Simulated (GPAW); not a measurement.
Crystal: SnO2 (Cassiterite).

```
CELL_PARAMETERS angstrom
4.73800 0.00000 0.00000
0.00000 4.73800 0.00000
0.00000 0.00000 3.18650
ATOMIC_POSITIONS crystal
Sn 0.50000 0.50000 0.50000
Sn 0.00000 0.00000 0.00000
O 0.80710 0.19290 0.50000
O 0.19290 0.80710 0.50000
O 0.30710 0.30710 0.00000
O 0.69290 0.69290 0.00000
```

* Program: GPAW 26.7.0
* Task: relaxation of cell and atoms
* Functional: revPBE
* Dispersion: D3
* Potentials or basis: the program's PAW data sets (release 1.2.1) made for this functional
* Cutoff: 800 eV
* Basis: pw
* k mesh: 4 × 4 × 5
* Occupations: fermi-dirac, width 0.05 eV
* Spin: no spin polarisation

At the start: pressure 8.1 GPa; volume 11.92 Å³/atom.

Problem. Where does the relaxation end?

Solution. Over 12 steps the energy falls by 12.4 meV/atom and the volume is 12.38 Å³/atom (+3.8 %); space group P4_2/mnm (No. 136, to 0.05 Å).

Step by step:
```tsv
step	energy change (eV)	largest force (eV/Å)	pressure (GPa)	volume (Å³)
1	0.0000	0.3405	8.05	71.53
2	-0.0200	0.2015	6.90	71.84
3	-0.0595	0.2030	2.63	73.14
4	-0.0649	0.2124	1.60	73.52
5	-0.0723	0.1207	0.02	74.18
6	-0.0737	0.0357	-0.17	74.30
7	-0.0739	0.0020	-0.04	74.27
8	-0.0739	0.0082	0.02	74.25
9	-0.0740	0.0173	0.13	74.22
10	-0.0741	0.0190	0.19	74.21
11	-0.0742	0.0118	0.13	74.24
12	-0.0743	0.0037	0.04	74.28
```

Final structure:
```
Sn O
1.0
     4.80225    0.00001    0.00000
     0.00001    4.80225    0.00000
     0.00000    0.00000    3.22100
Sn O
2 4
Cartesian
  2.4011 2.4011 1.6105
  0.0000 0.0000 0.0000
  3.8697 0.9325 1.6105
  0.9325 3.8697 1.6105
  1.4686 1.4686 0.0000
  3.3336 3.3336 0.0000
```

Caveat: the k mesh is coarse; the real-space grid changes only in steps as the cell moves.

The revPBE+D3 cell relaxation behind this (6 atoms in its input) needed 8.9 min of wall time on one thread of Arm Neoverse V1. The host was shared with other jobs.
